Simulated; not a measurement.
The cell is COD entry 1509387, as deposited and not checked against the literature; nothing was relaxed. The listed cell was then made from it by scaling, straining or moving an atom.

An input for AgI: DFT, PBEsol, all-electron PAW with datasets made for the crystal, scalar-relativistic.

Command: `dft run input.yaml --threads 1 --pin off --max-ram 6144MiB --backend cpu --events-out ev --progress --plain --runs-dir out` The run took 9.9 s on 1 thread of Arm Neoverse V1 (shared host), peak memory 0.53 GiB.

```yaml
crystal:
  lattice:
    - [4.5181005202, 0.0, 0.0]
    - [0.0, 4.5181005202, 0.0]
    - [0.0, 0.0, 5.9189089784]
  atoms:
    - { symbol: Ag, position: [0.0, 0.0, 0.0] }
    - { symbol: Ag, position: [0.5, 0.5, 0.0] }
    - { symbol: I, position: [0.5, 0.0, 0.3] }
    - { symbol: I, position: [0.0, 0.5, 0.7] }
kpoints:
  mp_grid: { grid: [5, 5, 4] }
scf:
  occupations: { method: fermi_dirac, width: 0.01 }
hamiltonian:
  xc: pbesol
  pseudopotentials: { kind: all_electron, datasets: crystal }
output:
  forces: true
  stress: true
  eigenvalues: true
  efg: { contact_densities: true }
```

The results part of the log:

```
SCF 1 converged in 10 iterations: F = -676299.330943 eV  dr2 = 3.25e-8
  Residual-converged pass: ⟨swp⟩=3.4  Hψ=1037  notcnv=0  max |occ|·‖R‖ = 6.6e-6 eV (tolerance 6.7e-6 eV)  dr2=3.29e-8  dr2_onsite=7.49e-9  max |Δocc| = 0.0e0
  greatest PAW one-centre occupation: 0.929 electrons in one spin orbital (limit 2), on the Ag atom at site 0 (counted from 0), in its partial waves of l = 2
SCF converged after 10 iterations
Free energy (F): -676299.330943 eV
Harris-Foulkes:  -676299.330943 eV  (|F-HF|=1.28e-9)
Internal energy: -676299.330943 eV  (E = F + TS)
E sigma→0 (E₀):  -676299.330943 eV
Past the cutoff: the bands carry plane waves up to 1.75 times it, of which those up to 1.5 times it add -0.000361 eV an atom, each by itself; the spheres take 0.000447 eV an atom off the energy for waves past 1.75 times it
By the cutoff:   a pressure is off by up to 0.007 GPa (1.2 times the spheres' own share and the shells' term, over an atom's volume, and 0.004 GPa: a bound that held against runs at twice the plane waves)
Past the cutoffs: a stress includes 0.0016 GPa for waves and charges beyond them, in addition to the slope of what the spheres take
In the spheres:  the bands' charges fall short by 1.0e-6 e at most (sound up to 1e-3), those of shells solved beside the bands by 1.8e-7 e (sound up to 5e-4)
Fermi energy:    10.399515 eV
--- Per-component energies (eV) ---
  The terms above E_closure are by the made datasets' own strengths, without shells solved beside the bands.
--- Forces (eV/Å), atoms counted from 1 ---
  atom   1  Ag     0.00000000     0.00000000    -0.00000000
  atom   2  Ag     0.00000000     0.00000000    -0.00000000
  atom   3  I      0.00000000     0.00000000    -0.21500548
  atom   4  I      0.00000000     0.00000000     0.21500548
  max |Σ_I F_I| component: 4.34e-19 eV/Å
--- Stress (GPa, compression-positive) ---
       -1.134300       0.000000       0.000000
        0.000000      -1.134300       0.000000
        0.000000       0.000000      -0.343043
  P = ⅓ Tr σ = -0.8705 GPa (-8.705 kbar)
  It holds what live shells' own plane waves past their cutoff add
--- PAW observables at the nuclei: V_zz in 10²¹ V/m², potentials from the cell's mean, atoms counted from 1 ---
  atom   1  Ag V_zz =    -0.619446   η = 0.0000   by run symmetry: allowed
            electrostatic potential = -7473.296990 V   contact ρ = 946952.330520 e/Å³
  atom   2  Ag V_zz =    -0.619446   η = 0.0000   by run symmetry: allowed
            electrostatic potential = -7473.296990 V   contact ρ = 946952.330520 e/Å³
  atom   3  I  V_zz =   +11.268425   η = 0.0000   by run symmetry: allowed
            electrostatic potential = -8887.073574 V   contact ρ = 1601483.996036 e/Å³
  atom   4  I  V_zz =   +11.268425   η = 0.0000   by run symmetry: allowed
            electrostatic potential = -8887.073574 V   contact ρ = 1601483.996036 e/Å³
--- Band table (eV; the first three rows and the last of 18) ---
  k-point 0: bands = ["-3.2096", "-2.5037", "4.7822", "5.4282", "5.4611", "5.4611", "5.6696", "6.1625", "6.1625", "6.7622", "7.0198", "7.0204", "7.4773", "7.7866", "7.7866", "8.9594", "9.8159", "9.8159", "10.9762", "13.0857"]
  k-point 1: bands = ["-3.1252", "-2.6001", "4.8291", "5.3244", "5.3682", "5.3682", "5.6700", "6.2461", "6.2461", "6.7768", "7.0173", "7.0197", "7.4773", "8.0062", "8.0062", "8.7236", "9.4962", "9.4962", "11.8405", "13.2626"]
  k-point 2: bands = ["-2.9846", "-2.7526", "4.9288", "5.1695", "5.2941", "5.2941", "5.6704", "6.3070", "6.3070", "6.7916", "6.9916", "7.0196", "7.4773", "8.3934", "8.3934", "8.6090", "9.0202", "9.0202", "13.1192", "13.6411"]
  k-point 17: bands = ["-2.6692", "-2.6429", "5.1771", "5.3796", "5.7635", "5.7772", "5.9531", "5.9945", "6.3104", "6.3391", "6.7066", "6.8055", "6.8089", "6.8880", "7.3713", "7.9181", "8.1324", "8.6170", "13.8531", "14.3736"]
```
